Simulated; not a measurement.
LiGaO2, a database entry at a rescaled volume

```xyz
4
Lattice="2.9572 0.0000 0.0000 -1.4786 2.5610 0.0000 -1.4786 0.8537 4.8980" Properties=species:S:1:pos:R:3 pbc="T T T"
O    -1.4786    2.5610    3.5516
O     1.4786    0.8537    1.3465
Ga    0.0000    1.7073    2.4490
Li    0.0000    0.0000    0.0000
```

Single point with r2SCAN, no spin polarisation. Cutoff 500 eV, PAW datasets, 10×10×10 Γ-centred k mesh, fermi-dirac filling (width 0.1 eV).

Describe some of the short contacts.

O–Ga at 2.03 Å: least valence density 0.54 e/Å³ and ELF 0.24 there. O–Li at 2.17 Å: least valence density 0.11 e/Å³ and ELF 0.02 there, a closed-shell (ionic or weak) contact. These are pseudo-fields; inside the PAW spheres they differ from the all-electron ones.

Which element gives electrons and which takes them?

Bader charges in e: Li +0.91, Ga +1.93, O -1.42. In the mean Ga gives up most and O takes most.

Is there a gap, and of what kind?

The gap is 4.35 eV, indirect (the least direct gap found is 4.54 eV). A semilocal functional usually gives too small a gap.

Which orbitals make up the band edges?

Within 0.7 eV of the edges, the states project mainly on O p (96 %) below the gap and on O s (30 %), Ga s (25 %) and Li s (22 %) above it.

Which atom feels the largest force, and which way?

The largest is on O1 (and as large on other atoms): 0.54 eV/Å, components (0.00, 0.00, -0.54). It makes 57° with the line to a nearest neighbour, Ga3 at 2.03 Å.

Is it stable against the elements?

-2.17 eV an atom against the elements' usual phases (free molecules for gases, crystals otherwise, with no correction for O₂ or N₂), so it is bound against them; other compounds may still compete. Relaxing would lower it.

What does the stress say?

The pressure is -9.1 GPa (compression positive), so with the atoms held at these fractions the cell would first shrink.

Origin: a database entry at a rescaled volume.

The run behind this (4 atoms in its input) took 47 s of wall time on one thread (processor not recorded). The program was a development build.
